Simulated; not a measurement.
BeSe: equation of state with PBEsol

Crystal: BeSe.

```xyz
2
Lattice="0.0000 2.5350 2.5350 2.5350 0.0000 2.5350 2.5350 2.5350 0.0000" Properties=species:S:1:pos:R:3 pbc="T T T"
Se    3.8025    3.8025    3.8025
Be    0.0000    0.0000    0.0000
```

```
Program             : unnamed code
Task                : equation of state
Functional          : PBEsol
Potentials or basis : built-in PAW
Cutoff              : 420 eV
Density cutoff      : 1680 eV
k mesh              : 9 × 9 × 9
Occupations         : fermi-dirac, width 0.05 eV
Spin                : no spin polarisation
```

- Equilibrium volume: 16.86 Å³/atom
- Bulk modulus: 80 GPa
- Pressure derivative of the bulk modulus: 3.9

Energy against volume, from the lowest point:
| volume (Å³/atom) | energy (meV/atom) |
| --- | --- |
| 15.313 | 41.31 |
| 15.639 | 24.89 |
| 15.965 | 12.93 |
| 16.290 | 5.04 |
| 16.616 | 0.84 |
| 16.942 | 0.00 |
| 17.268 | 2.22 |

All runs of the series together: 7.1 s on 2 threads of Arm Neoverse V2, with other jobs on the host.

Zero-point motion and thermal expansion aren't in these numbers.
